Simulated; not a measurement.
Cell and atoms are relaxed with the symmetry kept. Start:

```xyz
8
Lattice="5.3491 0.0000 0.0012 0.0000 3.7211 0.0000 -1.2133 0.0000 9.4187" Properties=species:S:1:pos:R:3 pbc="T T T"
Zr    0.7299    0.9303    6.1846
Zr    3.4058    2.7908    3.2353
Se    3.4069    0.9303    5.2282
Se    0.7289    2.7908    4.1916
Se    2.2009    0.9303    1.6541
Se    1.9348    2.7908    7.7657
Se    4.5767    0.9303    1.6096
Se   -0.4410    2.7908    7.8103
```

Method: DFT PBEsol, scalar-relativistic, plane waves, PAW.

Plane waves to 420 eV, a k mesh through Γ of 8×10×4 on the computed 8-atom cell and Gaussian smearing (0.10 eV); no spin polarisation.

**Question.** What does it relax to?

**Answer.** The volume goes down by 0.11 Å³/atom to 23.32 Å³/atom, and the energy falls by 0.1 meV/atom. Final structure:
```xyz
8
Lattice="5.3380 0.0000 0.0187 0.0000 3.7134 0.0000 -1.1799 0.0000 9.4077" Properties=species:S:1:pos:R:3 pbc="T T T"
Zr    0.7391    0.9284    6.1933
Zr    3.4190    2.7851    3.2331
Se    3.4134    0.9284    5.2364
Se    0.7448    2.7851    4.1901
Se    2.2162    0.9284    1.6501
Se    1.9419    2.7851    7.7764
Se    4.6031    0.9284    1.6176
Se   -0.4450    2.7851    7.8088
```

Course of the relaxation (steps run on the plane waves of an earlier cell, and the basis is chosen afresh near the end, so energy and pressure can step there; trial steps that raised the energy were taken back; energies are free energies):

```
step E − E_final (meV/atom) largest force component (eV/Å) P (GPa) V (Å³/atom)
   1                     0.1                           0.034     0.00        23.43
   2                     0.1                           0.050    -0.02        23.32
   3                     0.0                           0.035    -0.07        23.38
   4                     0.0                           0.012     0.06        23.32
   5                     0.0                           0.004     0.00        23.33
   6                     0.0                           0.003    -0.01        23.33
   7                     0.0                           0.004    -0.01        23.32
   8                     0.0                           0.003    -0.01        23.32
   9                     0.0                           0.003    -0.01        23.32
```

The cell holds layers, and where no dispersion correction was added their binding is poorly described.

Cost: 1 run of about 11 core-minutes, on Arm Neoverse V2 (shared hosts).